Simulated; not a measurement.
# V (P-1): a series of runs

The runs below take V through single point, with PBE.

Everything below comes from runs of the program. Logs are shortened: lines on timing, memory, paths and dates and some standing lists are left out, and cuts for length are marked.

### 1 The cell of the first run

The typed cell holds 1 atom: a = 2.703 Å, b = 2.670 Å, c = 2.405 Å, α = 113.75°, β = 107.43°, γ = 104.79°.

### 2 Single point, PBE, collinear spin, ferromagnetic start (cell sheared at random, sigma 0.1, atoms nudged by 0.01 Å)

input.yaml

```yaml
crystal:
  lattice:
    - [-1.37771515, 1.64119061, 1.64793453]
    - [1.50497572, -1.49125904, 1.62526353]
    - [1.27254586, 1.38608975, -1.49800296]
  atoms:
    - { symbol: V, position: [0.0, 0.0, 0.0], spin: 1.0 }
hamiltonian:
  xc: pbe
  pseudopotentials: { kind: paw }
magnetization:
  spin_polarized: true
  initial_magnetization: 1.0
  spin_locking: { lock_magnetization: hard }
kpoints:
  mp_grid: { grid: [9, 10, 11] }
scf:
  occupations: { method: fermi_dirac, width: 0.05 }
  lower_state_search: "off"
output:
  forces: true
  stress: true
  eigenvalues: true
```

Potentials or basis: built-in PAW.

Run with:

```console
> dft run input.yaml --threads 2 --pin off --max-ram 5632MiB --backend cpu --events-out ev --progress --plain --runs-dir out
```

Output:

```text
Warning: output.stress: scf.convergence.dr2_threshold = 1e-7 eV (the SCF's general default) is looser than the 1e-10 eV advised for a printed stress (1e-10 eV for each atom of the cell: 1). What an SCF threshold leaves in a stress goes as its square root, and in the free energy as the threshold itself, and one threshold admits the most on a small cell: of the crystals measured, under no hybrid functional and no lock of the moments, on runs that ended without the residual-converged pass, on stresses that held no estimate of that error, the worst erred by over 100 MPa in a component at 1e-7 eV an atom and by under 5 at 1e-10. Set scf.convergence.dr2_threshold to 1e-10 eV or tighter. The threshold is an SCF's pass mark: one that does not reach it within its budget of iterations ends unconverged, or closes short of it on a stop that the run arms, and scf.convergence.dr2_threshold's page says what that costs each kind of run
Warning: RAYON_NUM_THREADS=2 ignored (pool sized by the plan → 2); use --threads N
Engine: dft, aarch64-unknown-linux-gnu
Pseudopotentials: kind: paw
Pseudopotential: V, paw, valence charge 13, recommended cutoff 420 eV (normal), V.paw
Functional definition: PBE
  parameter kappa = 0.804
  parameter beta = 0.06672455060314922
  exchange = pbe_x(kappa = kappa, mu = beta*pi^2/3)
  correlation = pbe_c(beta = beta)
Crystal: 1 atoms, lattice volume = 13.685 Å³
Basis set: ecut = 420 eV, 265 PW (Γ), exchange–correlation on 40×36×36 points (8 copies of the dense FFT grid, shifted against one another)
Bands: 11, of which v1, the nominal top of the filled ones, is band 7 counted from 1 (6 counted from 0)
Symmetry: 2 space group operations
Space group: P-1 (ITA 2), of the structure as read, at distance tolerance 2.4e-5 Å
Magnetic group: BNS 2.4 (UNI 4), of the structure as read, at distance tolerance 2.4e-5 Å
k-points: 496 of 990
Non-local potential: V, projectors of the file, l = 0: 3, l = 1: 2, l = 2: 3, l = 3: 1
PAW form: soft (Blöchl's): semilocal exchange-correlation on the pseudo side does not see the compensation charge
PAW one-centre angular grid: V, 590 points (default); XC on 64 Gauss nodes
Initial density: superposition of atomic densities (chi_scale 0.1, normalization cell)
Starting moments: Σ|m| = 1 μB on 1 of 1 site
Initial wavefunctions: pseudopotential atomic-orbital guess
Functional: x = pbe(κ = 0.804, μ = 0.2195149727645171), c = pbe(β = 0.06672455060314922)
SCF iter   1: F=—  HF=-2912.306716 eV  |F-HF|=—  |Δ(HF+E_count)|=         —  Δρ=6.23e-2 (↑6.23e-2 ↓1.83e-2)  dr2=6.88e-1  dr2_m=8.00e-2  M=1.000 μB ∫|m|=1.000 μB  β_m=0.30  ethr=3.10e-3  ⟨swp⟩=4.0  Hψ=52481  notcnv=0
preconditioner: auto → none  [metal: Δε(μ)=0.002 eV  Ē_g=6.876 eV  σ=0.050 eV  W_gap=0.01  n_scr=2 (ndim 8)  ℏωp=22.4 eV  f_vac=0.000  D(μ)=1.18/eV (n_scr^D=14)  sad-step TF]
SCF iter   2: F=—  HF=-2912.171257 eV  |F-HF|=—  |Δ(HF+E_count)|=   1.35e-1  Δρ=3.69e-2 (↑3.69e-2 ↓1.21e-2)  dr2=2.10e-1  dr2_m=3.82e-2  M=1.000 μB ∫|m|=1.000 μB  β_m=0.48  ethr=3.10e-3  ⟨swp⟩=2.0  Hψ=22888  notcnv=0  defer=80
SCF iter   3: F=—  HF=-2912.138130 eV  |F-HF|=—  |Δ(HF+E_count)|=   3.31e-2  Δρ=7.17e-3 (↑7.17e-3 ↓6.96e-3)  dr2=4.27e-3  dr2_m=3.57e-3  M=1.000 μB ∫|m|=1.000 μB  β_m=0.68  ethr=1.61e-3  ⟨swp⟩=2.6  Hψ=19282  notcnv=0  defer=80
SCF iter   4: F=—  HF=-2912.144726 eV  |F-HF|=—  |Δ(HF+E_count)|=   6.60e-3  Δρ=1.27e-3 (↑7.83e-4 ↓1.27e-3)  dr2=1.48e-4  dr2_m=8.68e-5  M=1.000 μB ∫|m|=1.000 μB  β_m=0.72  ethr=3.29e-5  ⟨swp⟩=2.0  Hψ=23160  notcnv=0  defer=79
SCF iter   5: F=—  HF=-2912.144914 eV  |F-HF|=—  |Δ(HF+E_count)|=   1.88e-4  Δρ=3.34e-4 (↑2.70e-4 ↓3.34e-4)  dr2=1.08e-5  dr2_m=7.63e-6  M=1.000 μB ∫|m|=1.000 μB  β_m=0.77  ethr=1.14e-6  ⟨swp⟩=2.8  Hψ=17143  notcnv=0  defer=79
SCF iter   6: F=—  HF=-2912.144922 eV  |F-HF|=—  |Δ(HF+E_count)|=   8.19e-6  Δρ=7.31e-5 (↑6.36e-5 ↓7.31e-5)  dr2=1.83e-7  dr2_m=5.19e-7  M=1.000 μB ∫|m|=1.000 μB  β_m=0.89  ethr=8.27e-8  ⟨swp⟩=2.1  Hψ=15998  notcnv=0  defer=79
SCF iter   7: F=—  HF=-2912.144924 eV  |F-HF|=—  |Δ(HF+E_count)|=   1.56e-6  Δρ=3.55e-5 (↑3.55e-5 ↓3.49e-5)  dr2=2.98e-7  dr2_m=6.38e-8  M=1.000 μB ∫|m|=1.000 μB  β_m=0.94  ethr=7.69e-10  ⟨swp⟩=5.2  Hψ=47443  notcnv=0
iter 8 did not close the SCF: its close was put off for a magnetic moment that had not settled (scf_convergence_deferred on its scf_iter line)
SCF iter   8: F=-2912.144924 eV  HF=-2912.144924 eV  |F-HF|=1.05e-8  |Δ(HF+E_count)|=   8.51e-8  Δρ=1.01e-5 (↑1.01e-5 ↓6.39e-6)  dr2=1.78e-8  dr2_m=2.32e-9  M=1.000 μB ∫|m|=1.000 μB  β_m=0.89  ethr=7.69e-10  ⟨swp⟩=2.1  Hψ=38638  notcnv=0
SCF iter   9: F=-2912.144924 eV  HF=-2912.144924 eV  |F-HF|=1.91e-9  |Δ(HF+E_count)|=   1.15e-9  Δρ=3.76e-6 (↑3.76e-6 ↓1.84e-6)  dr2=2.71e-9  dr2_m=2.81e-10  M=1.000 μB ∫|m|=1.000 μB  ethr=1.37e-10  ⟨swp⟩=1.5  Hψ=31601  notcnv=0
SCF 1 converged in 9 iterations: F = -2912.144924 eV  dr2 = 2.71e-9
SCF converged after 9 iterations
Stability checked in part: among states of this total moment the steps that led to this state did not find it unstable. No probe was made; neither looks for a lower state of another moment (fixed_total_moment; see scf.lower_state_search)
Magnetization: 1.0000 μB (7.0000 up, 6.0000 down)
Absolute magnetization: 1.0000 μB (∫|ρ↑−ρ↓|)
Spin contamination: 0.0011 ħ² per cell (⟨S²⟩ above its minimum at these occupations)
Per-site moments (μB) at R_I (Å): [(0.7328479626533883, 0.9921144366807537)]
Free energy (F): -2912.144924 eV
Harris-Foulkes:  -2912.144924 eV  (|F-HF|=1.91e-9)
Internal energy: -2912.133863 eV  (E = F + TS)
E sigma→0 (E₀):  -2912.139394 eV
Entropy (-TS):   -0.011061 eV (-11.061 meV/atom)
Fermi energy:    16.658280 (↑ 17.138808, ↓ 16.177752) eV
--- Per-component energies (eV) ---
  E_band       = -147.621845
  E_kinetic    = 336.684096
  E_local      = -915.403835  (includes V_loc(G=0)·N_el)
  E_nonlocal   = -44.862364
  E_hartree    = 419.906624
  E_xc         = -130.454898
  E_vxc        = -165.389302  (∫ρ·V_xc dr)
  E_paw        = -1113.207306  (= ΣΔE_a)
  E_vpaw       = -198.461830  (= ΣTr[D̂ρ^β])
  E_aug_tail   = 0.000273  (compensation charges beyond the density's cutoff)
  E_ewald      = -1464.796454
  E_smearing   = -0.011061  (= −TS)
  E_closure    = 0.000000  (closes the sum)
  Σ components = -2912.144924   (vs F -2912.144924, Δ=0.00e0)
--- Forces (eV/Å), atoms counted from 1 ---
  atom   1  V      0.00000000     0.00000000     0.00000000
  max |Σ_I F_I| component: 0.00e0 eV/Å
--- Stress (GPa, compression-positive) ---
       12.530155       2.740189      -4.776412
        2.740180       2.810122      -6.415466
       -4.776410      -6.415471      -3.099566
  P = ⅓ Tr σ = 4.0802 GPa (40.802 kbar)
--- Band table (eV; the first three rows and the last of 992) ---
  k-point 0 ↑: bands = ["-47.7835", "-21.2175", "-21.1439", "-20.8355", "9.4108", "15.1989", "16.1623", "17.1587", "18.0937", "19.0980", "33.8904"]
  k-point 1 ↑: bands = ["-47.7610", "-21.2387", "-21.1521", "-20.9356", "9.7961", "15.4440", "16.1093", "17.1807", "17.9816", "18.8410", "34.0646"]
  k-point 2 ↑: bands = ["-47.7004", "-21.3295", "-21.1847", "-21.1528", "10.8480", "15.5846", "16.3298", "17.1712", "17.9131", "18.4102", "34.1427"]
  k-point 495 ↓: bands = ["-46.9088", "-20.9828", "-20.5360", "-20.2521", "13.7049", "15.5611", "16.0028", "18.9069", "19.2678", "20.7431", "27.5971"]
```

Wall time 6.9 s (2 threads of Arm Neoverse V1, shared host); peak memory 0.4 GiB.

What came out:

```yaml
Free_energy: -2912.1449 eV
Pressure: 4.1 GPa
Net_moment: 1.00 μB per cell
Absolute_moment: 1.00 μB per cell
Site_moments: V +0.73 μB
```

Stress tensor (GPa, compression positive):
```
12.53  2.74 -4.78
 2.74  2.81 -6.42
-4.78 -6.42 -3.10
```

Caveat: the total moment is fixed, so each spin has its own Fermi level; the thresholds are loose for stress.

### 3 Single point, PBE, collinear spin, ferromagnetic start (cell sheared at random, sigma 0.1, atoms nudged by 0.01 Å)

input.yaml, as its differences from that of step 2:

```diff
@@ -6,3 +6,3 @@
   atoms:
-    - { symbol: V, position: [0.0, 0.0, 0.0], spin: 1.0 }
+    - { symbol: V, position: [0.0, 0.0, 0.0], spin: 1.5 }
 hamiltonian:
@@ -12,3 +12,3 @@
   spin_polarized: true
-  initial_magnetization: 1.0
+  initial_magnetization: 1.5
   spin_locking: { lock_magnetization: hard }
```

Potentials or basis: built-in PAW.

Run with:

```console
> dft run input.yaml --threads 2 --pin off --max-ram 5632MiB --backend cpu --events-out ev --progress --plain --runs-dir out
```

It took 7.3 s on 2 threads of Arm Neoverse V1, shared host; peak memory 0.4 GiB.

Results (log left out):

```
Free energy     : -2911.8643 eV
Pressure        : 10.9 GPa
Net moment      : 1.50 μB per cell
Absolute moment : 1.50 μB per cell
Site moments    : V +1.12 μB
```

Stress tensor (GPa, compression positive):
```
16.67  5.17 -7.63
 5.17  8.42 -9.59
-7.63 -9.59  7.53
```

Caveat: the total moment is fixed, so each spin has its own Fermi level; the thresholds are loose for stress.

### 4 Single point, PBE, collinear spin, ferromagnetic start (cell sheared at random, sigma 0.1, atoms nudged by 0.01 Å)

input.yaml, as its differences from that of step 3:

```diff
@@ -6,3 +6,3 @@
   atoms:
-    - { symbol: V, position: [0.0, 0.0, 0.0], spin: 1.5 }
+    - { symbol: V, position: [0.0, 0.0, 0.0], spin: 2.0 }
 hamiltonian:
@@ -12,3 +12,3 @@
   spin_polarized: true
-  initial_magnetization: 1.5
+  initial_magnetization: 2.0
   spin_locking: { lock_magnetization: hard }
@@ -23 +23,5 @@
   eigenvalues: true
+  write_density: true
+  write_potential: true
+  elf: true
+  volumetric_format: npy
```

Run with:

```console
> dft run input.yaml --threads 2 --pin off --max-ram 5632MiB --backend cpu --events-out ev --progress --plain --runs-dir out
```

It took 9.2 s on 2 threads of Arm Neoverse V1, shared host; peak memory 0.41 GiB.

It converged, with:

- Free energy: -2911.5105 eV
- Pressure: 19.8 GPa
- Net moment: 2.00 μB per cell
- Absolute moment: 2.00 μB per cell
- Site moments: V +1.50 μB

Stress tensor (GPa, compression positive):
```
 25.38   5.95  -8.13
  5.95  13.49 -12.06
 -8.13 -12.06  20.56
```

Caveat: the total moment is fixed, so each spin has its own Fermi level; the thresholds are loose for stress.

### 5 Single point, PBE, collinear spin, ferromagnetic start (cell sheared at random, sigma 0.1, atoms nudged by 0.01 Å)

input.yaml, as its differences from that of step 4:

```diff
@@ -6,3 +6,3 @@
   atoms:
-    - { symbol: V, position: [0.0, 0.0, 0.0], spin: 2.0 }
+    - { symbol: V, position: [0.0, 0.0, 0.0], spin: 2.5 }
 hamiltonian:
@@ -12,3 +12,3 @@
   spin_polarized: true
-  initial_magnetization: 2.0
+  initial_magnetization: 2.5
   spin_locking: { lock_magnetization: hard }
@@ -23,5 +23 @@
   eigenvalues: true
-  write_density: true
-  write_potential: true
-  elf: true
-  volumetric_format: npy
```

Run with:

```console
> dft run input.yaml --threads 2 --pin off --max-ram 5632MiB --backend cpu --events-out ev --progress --plain --runs-dir out
```

Wall time 7.6 s (2 threads of Arm Neoverse V1, shared host); peak memory 0.4 GiB.

The run converged. Its results:

| Property | Result |
| --- | --- |
| Free energy | -2911.0775 eV |
| Pressure | 30.3 GPa |
| Net moment | 2.50 μB per cell |
| Absolute moment | 2.50 μB per cell |
| Site moments | V +1.88 μB |

Stress tensor (GPa, compression positive):
```
 34.64   7.59 -10.59
  7.59  23.14 -14.72
-10.59 -14.72  33.10
```

Caveat: the pressure on the cell as given is tens of GPa; the total moment is fixed, so each spin has its own Fermi level; the thresholds are loose for stress.

### 6 The runs side by side

| fixed moment (μB) | pressure (GPa) | moment (μB) |
| --- | --- | --- |
| 1.0 | 4.1 | 1.00 |
| 1.5 | 10.9 | 1.50 |
| 2.0 | 19.8 | 2.00 |
| 2.5 | 30.3 | 2.50 |

Alike in all rows: task single point; level PBE; potentials or basis built-in PAW; spin collinear, ferromagnetic start; cell sheared at random, sigma 0.1, atoms nudged by 0.01 Å; k mesh 9 × 10 × 11; cutoff (eV) 420; smearing fermi-dirac 0.05 eV.

Caveats: the total moment is fixed, so each spin has its own Fermi level; the thresholds are loose for stress; the pressure on the cell as given is tens of GPa (some runs).

Absolute energies hang on the potentials; compare differences alone.
